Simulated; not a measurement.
## Does relaxation matter for the field gradients of TiCl4?

Start: a structure deposited in the COD.

Space group P2_1/c (No. 14); a = 9.6700, b = 6.4737, c = 9.6820 Å, β = 102.17°.

| site | Wyckoff | site symmetry | x | y | z |
| --- | --- | --- | --- | --- | --- |
| Ti | 4e | 1 | 0.2509 | 0.0767 | 0.1333 |
| Cl5 | 4e | 1 | 0.1897 | 0.3923 | 0.0765 |
| Cl9 | 4e | 1 | 0.0772 | 0.9167 | 0.1957 |
| Cl13 | 4e | 1 | 0.3068 | 0.9203 | 0.9553 |
| Cl17 | 4e | 1 | 0.4314 | 0.0748 | 0.3089 |

One atom of each set is listed.

Method: Kohn–Sham DFT, PBE, plane waves and PAW, scalar-relativistic, 420 eV cutoff, Γ-centred 3×5×3 k-points, Fermi–Dirac smearing 0.02 eV.

The largest force at the start is 0.27 eV/Å. Relaxing the ions at fixed cell moves them by 0.023 Å at most (atom 6, Cl) and 0.017 Å rms.

```tsv
site	moved (Å)	first shell before	first shell after	V_zz before (10²¹ V/m²)	η before
Ti	0.013	4 Cl at 2.16–2.17 Å	4 Cl at 2.18 Å	0.22	0.63
Cl5	0.023	1 Ti at 2.17 Å	1 Ti at 2.18 Å	5.69	0.02
Cl9	0.015	1 Ti at 2.16 Å	1 Ti at 2.18 Å	5.70	0.04
Cl13	0.023	1 Ti at 2.16 Å	1 Ti at 2.18 Å	5.72	0.04
Cl17	0.007	1 Ti at 2.16 Å	1 Ti at 2.18 Å	5.78	0.02
```

Task: How do the gradients change?

Result: 

```csv
site,V_zz after,η after,change of V_zz
Ti,0.23,0.68,+0.01
Cl5,6.03,0.02,+0.34
Cl9,6.09,0.03,+0.39
Cl13,6.08,0.04,+0.36
Cl17,6.13,0.03,+0.35
```

The largest change of V_zz is on Cl9, from 5.70 to 6.09. In per cent, |V_zz| changes by +6 to +7 on Cl (all sites that start above 0.5).

Of two timed runs behind this (inputs of 20 atoms), the shorter took 70 s of wall time and the longer 3.4 min, on one thread of Arm Neoverse V2. Launch command: `dft run input.yaml --threads 1 --pin off --max-ram 3072MiB --backend cpu --events-out ev --progress --plain --runs-dir out`. The hosts were shared, and the program was a development build.
